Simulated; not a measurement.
# CuAu (R-3m): reference runs

How does CuAu come out in PBEsol? The cell is run as given and disturbed.

All numbers are computed with an electronic-structure code; they aren't measurements. Logs are shortened: lines on timing, memory, paths and dates and some standing lists are left out, and cuts for length are marked.

## 1. Starting point

It takes space group R-3m (No. 166, trigonal). Conventional cell: a = 2.886 Å, b = 2.886 Å, c = 12.769 Å, α = 90.00°, β = 90.00°, γ = 120.00°. Around Au (site symmetry -3m) lie 6 Cu at 2.70 Å and 6 Au at 2.89 Å. Cu (site symmetry -3m) has 6 Au at 2.70 Å and 6 Cu at 2.89 Å as nearest neighbours.

The cell comes from a database or a generator and needn't be the stable form of this composition.

## 2. Single point, PBEsol

Input file input.yaml:

```yaml
crystal:
  lattice:
    - [1.4430568479, 0.8331492596, 4.2561707609]
    - [-1.4430568479, 0.8331492596, 4.2561707609]
    - [0.0, -1.6662985192, 4.2561707609]
  atoms:
    - { symbol: Au, position: [0.0, 0.0, 0.0] }
    - { symbol: Cu, position: [0.5, 0.5, 0.5] }
kpoints:
  mp_grid: { grid: [11, 11, 11] }
scf:
  occupations: { method: fermi_dirac, width: 0.05 }
hamiltonian:
  xc: pbesol
  pseudopotentials: { kind: all_electron, lapw: { basis_error: 0.001 } }
output:
  forces: true
  stress: true
  eigenvalues: true
  populations: true
```

Potentials or basis: all-electron LAPW, scalar-relativistic.

On the command line:

```bash
$ dft run input.yaml --threads 1 --pin off --max-ram 3072MiB --backend cpu --events-out ev --progress --plain --runs-dir out
```

What it wrote:

```text
Warning: RAYON_NUM_THREADS=1 ignored (pool sized by the plan → 1); use --threads N
Au: projections on atomic orbitals take those of the free atom 1s2 2s2 2p6 3s2 3p6 3d10 4s2 4p6 4d10 4f14 5s2 5p6 5d10 6s1, of charge +0.00 (hamiltonian.pseudopotentials.projection_atoms)
Cu: projections on atomic orbitals take those of the free atom 1s2 2s2 2p6 3s2 3p6 3d10 4s1, of charge +0.00 (hamiltonian.pseudopotentials.projection_atoms)
LAPW: plane waves up to 8.468 Å⁻¹, error target 1.0e-3 eV per atom; small_component_spin mean_spin; Cu in spheres of 1.320 Å, 19 of its electrons in bands, Dirac shells []; Au in spheres of 1.383 Å, 43 of its electrons in bands, Dirac shells [] (how accurate: hamiltonian.pseudopotentials.lapw.basis_error, Limitations)
Engine: dft, x86_64-unknown-linux-gnu
Pseudopotentials: kind: all_electron
Pseudopotential: Au, LAPW, valence charge 43, lapw/all_electron/scalar/gaussian/Au, Koelling and Harmon's equation, gaussian nucleus
Pseudopotential: Cu, LAPW, valence charge 19, lapw/all_electron/scalar/gaussian/Cu, Koelling and Harmon's equation, gaussian nucleus
Functional definition: PBEsol
  exchange = pbesol_x
  correlation = pbesol_c
Crystal: 2 atoms, lattice volume = 30.703 Å³
Basis set: ecut = 273.2141459757666 eV, 299 PW (Γ), FFT grids on a1−a3, a2−a3, a3, exchange–correlation at level 2
Bands: 38, of which v1, the nominal top of the filled ones, is band 31 counted from 1 (30 counted from 0)
Symmetry: 12 space group operations
Space group: R-3m (ITA 166), of the structure as read, at distance tolerance 3.1e-5 Å
k-points: 146 of 1331
Non-local potential: Au, projectors of the file, none
Non-local potential: Cu, projectors of the file, none
Initial density: superposition of atomic densities (chi_scale 0.1, normalization cell, long waves kept (reshape's long-wave potential 0.01 eV rms))
Initial wavefunctions: plane waves of lowest kinetic energy (no species holds an atomic orbital)
Functional: x = pbesol(κ = 0.804, μ = 0.12345679012345678), c = pbesol(β = 0.046)
iter 1 solved again at ethr=4.03e-4 eV; its pass at ethr=1.00e-1 eV (dr2=2.50e-1 eV) is discarded
SCF iter   1: F=—  HF=-562081.553607 eV  |F-HF|=—  |Δ(HF+E_count)|=         —  Δρ=3.67e-2  dr2=2.51e-1  ethr=4.03e-4  ⟨swp⟩=2.5  Hψ=35386  notcnv=0
preconditioner: auto → LDOS  [metal: Δε(μ)=0.023 eV  Ē_g=12.831 eV  σ=0.050 eV  W_gap=0.11  n_scr=16 (ndim 8)  ℏωp=31.4 eV  f_vac=0.023  D(μ)=0.81/eV (n_scr^D=2)  β→1.0]
SCF iter   2: F=—  HF=-562083.989528 eV  |F-HF|=—  |Δ(HF+E_count)|=    2.44e0  Δρ=1.99e-2  dr2=1.84e-1  ethr=4.03e-4  ⟨swp⟩=3.0  Hψ=19304  notcnv=0  recentre
SCF iter   3: F=—  HF=-562080.510787 eV  |F-HF|=—  |Δ(HF+E_count)|=    3.48e0  Δρ=9.21e-3  dr2=1.92e-2  ethr=2.97e-4  ⟨swp⟩=3.0  Hψ=18387  notcnv=0
iter 4 solved again at ethr=2.52e-6 eV; its pass at ethr=3.10e-5 eV (dr2=1.56e-3 eV) is discarded
SCF iter   4: F=—  HF=-562080.481514 eV  |F-HF|=—  |Δ(HF+E_count)|=   2.93e-2  Δρ=2.29e-3  dr2=1.56e-3  ethr=2.52e-6  ⟨swp⟩=2.0  Hψ=27234  notcnv=0
SCF iter   5: F=—  HF=-562080.481512 eV  |F-HF|=—  |Δ(HF+E_count)|=   2.18e-6  Δρ=5.88e-4  dr2=1.23e-4  ethr=2.52e-6  ⟨swp⟩=2.0  Hψ=15952  notcnv=0
SCF iter   6: F=—  HF=-562080.481211 eV  |F-HF|=—  |Δ(HF+E_count)|=   3.01e-4  Δρ=1.44e-4  dr2=1.11e-5  ethr=1.98e-7  ⟨swp⟩=2.0  Hψ=15952  notcnv=0
SCF iter   7: F=—  HF=-562080.481210 eV  |F-HF|=—  |Δ(HF+E_count)|=   6.53e-7  Δρ=3.25e-5  dr2=3.98e-7  ethr=1.80e-8  ⟨swp⟩=2.0  Hψ=15958  notcnv=0
SCF iter   8: F=—  HF=-562080.481210 eV  |F-HF|=—  |Δ(HF+E_count)|=   5.04e-7  Δρ=1.32e-5  dr2=4.53e-8  ethr=6.41e-10  ⟨swp⟩=2.0  Hψ=15952  notcnv=0
SCF iter   9: F=-562080.481210 eV  HF=-562080.481210 eV  |F-HF|=5.82e-10  |Δ(HF+E_count)|=   3.05e-8  Δρ=1.52e-6  dr2=9.48e-10  ethr=7.30e-11  ⟨swp⟩=2.0  Hψ=15952  notcnv=0
SCF 1 converged in 9 iterations: F = -562080.481210 eV  dr2 = 9.48e-10
SCF converged after 9 iterations
Free energy (F): -562080.481210 eV
Harris-Foulkes:  -562080.481210 eV  (|F-HF|=5.82e-10)
Internal energy: -562080.473157 eV  (E = F + TS)
E sigma→0 (E₀):  -562080.477183 eV
Entropy (-TS):   -0.008052 eV (-4.026 meV/atom)
Fermi energy:    20.048536 eV
--- Per-component energies (eV) ---
  E_band       = -4362.202294
  E_kinetic    = 635064.164641
  E_xc         = -11574.094762
  E_electrostatic = -1185570.543036  (all electrons and nuclei)
  E_smearing   = -0.008052  (= −TS)
  E_closure    = 0.000000  (closes the sum)
  E_atoms      = -562072.315016  (free atoms, spherical and without spin; not in F)
  Σ components = -562080.481210   (vs F -562080.481210, Δ=0.00e0)
  Basis errors (estimates in eV, not in F): energy 2.6e-4 per atom: plane waves 2.2e-4 (1.2e-4 summed), levels above the bands 1.7e-127, relativity 1.1e-8, radial functions 3.9e-5, core shells 5.4e-8; eigenvalues (radial functions only) 2.6e-6; not estimated: angular momenta, meshes, grids; target (lapw.basis_error) 1.0e-3; muffin-tin radii Cu 1.320 Å, Au 1.383 Å
--- Forces (eV/Å), atoms counted from 1 ---
  atom   1  Au    -0.00000000     0.00000000     0.00000000
  atom   2  Cu    -0.00000000    -0.00000000     0.00000000
  max |Σ_I F_I| component: 4.21e-30 eV/Å
--- Stress (GPa, compression-positive) ---
       -8.600494      -0.000000       0.000000
       -0.000000      -8.600494      -0.000000
        0.000000      -0.000000      -7.106194
  P = ⅓ Tr σ = -8.1024 GPa (-81.024 kbar)
--- Band table (eV; the first three rows and the last of 146) ---
  k-point 0: bands = ["-302.8256", "-302.8125", "-302.8125", "-302.7828", "-302.7828", "-91.8588", "-85.7104", "-58.7876", "-58.7794", "-58.7794", "-58.7620", "-58.7620", "-58.7434", "-58.7423", "-49.4095", "-49.3839", "-49.3839", "-37.1217", "-36.9966", "-36.9966", "10.5594", "13.6209", "15.3076", "15.3076", "16.3078", "16.3078", "17.3627", "17.8869", "17.8869", "18.5110", "18.5110", "19.9019", "24.6099", "34.4979", "35.9420", "35.9420", "37.3793", "40.0019"]
  k-point 1: bands = ["-302.8256", "-302.8125", "-302.8125", "-302.7828", "-302.7828", "-91.8587", "-85.7098", "-58.7876", "-58.7795", "-58.7794", "-58.7620", "-58.7620", "-58.7435", "-58.7422", "-49.4093", "-49.3853", "-49.3842", "-37.1202", "-37.0100", "-37.0000", "10.8135", "13.7674", "15.2101", "15.4638", "16.1064", "16.3164", "17.3945", "17.8388", "17.9163", "18.0500", "18.4668", "20.6742", "24.7269", "34.0132", "34.9831", "35.5501", "36.9394", "38.4942"]
  k-point 2: bands = ["-302.8256", "-302.8125", "-302.8125", "-302.7828", "-302.7828", "-91.8584", "-85.7081", "-58.7875", "-58.7796", "-58.7795", "-58.7620", "-58.7620", "-58.7437", "-58.7421", "-49.4088", "-49.3893", "-49.3853", "-37.1161", "-37.0459", "-37.0091", "11.5345", "14.1260", "15.0380", "15.6031", "15.8909", "16.3513", "17.4009", "17.5817", "17.7938", "17.9997", "18.3502", "21.8849", "25.2232", "30.9816", "34.7166", "34.7675", "35.9193", "36.9918"]
  k-point 145: bands = ["-302.8256", "-302.8125", "-302.8125", "-302.7828", "-302.7828", "-91.8587", "-85.7098", "-58.7876", "-58.7795", "-58.7794", "-58.7620", "-58.7620", "-58.7435", "-58.7422", "-49.4091", "-49.3853", "-49.3842", "-37.1212", "-37.0100", "-37.0001", "12.0793", "13.9412", "15.3158", "15.3642", "15.6154", "16.6170", "16.7726", "17.5455", "17.5948", "17.6083", "17.9826", "18.1068", "32.5367", "33.7915", "34.7654", "35.8779", "36.0338", "38.4358"]
--- Löwdin populations: 2 sites ---
  site symbol       q [e]
     0     Au     78.8673
     1     Cu     28.8105
  spilling = 0.002983 (of n_electrons = 108.000000)
```

Run time: 45 s. Hardware: 1 thread of AMD EPYC 7R43 (Zen 3), shared host; peak memory 0.7 GiB.

Results:

```
Free energy            : -562080.4812 eV
Pressure               : -8.1 GPa
Band gap on the k mesh : none (metal or under the smearing width)
```

The run has no spin-orbit coupling, so splittings on Au are missing.

## 3. Single point, PBEsol (atoms moved at random, drawn with an rms of 0.05 Å)

Edit input.yaml of step 2 so:

```diff
@@ -6,4 +6,4 @@
   atoms:
-    - { symbol: Au, position: [0.0, 0.0, 0.0] }
-    - { symbol: Cu, position: [0.5, 0.5, 0.5] }
+    - { symbol: Au, position: [-0.001716, 0.012131, -0.012322] }
+    - { symbol: Cu, position: [0.500736, 0.501426, 0.49993] }
 kpoints:
```

Potentials or basis: all-electron LAPW, scalar-relativistic.

On the command line:

```bash
$ dft run input.yaml --threads 1 --pin off --max-ram 3072MiB --backend cpu --events-out ev --progress --plain --runs-dir out
```

It took 5.5 min on 1 thread of AMD EPYC 7R43 (Zen 3), shared host; peak memory 1.8 GiB.

The run converged. Its results:

```yaml
Free_energy: -562080.4793 eV
Pressure: -8.1 GPa
Largest_force: 0.126 eV/Å
Band_gap_on_the_k_mesh: none (metal or under the smearing width)
```

Forces in eV/Å, atoms in the order of the input:
```
Au   0.035 -0.049  0.110
Cu  -0.035  0.049 -0.110
```

Stress tensor (GPa, compression positive):
```
-8.55 -0.01  0.05
-0.01 -8.60 -0.02
 0.05 -0.02 -7.01
```

Levels at points of the mesh, in eV from the Fermi level:
```csv
k point,band 29,band 30,band 31,band 32,band 33,band 34
"(0.00, 0.00, 0.00)",-2.16,-1.54,-1.54,-0.15,4.56,14.45
```

The run has no spin-orbit coupling, so splittings on Au are missing.
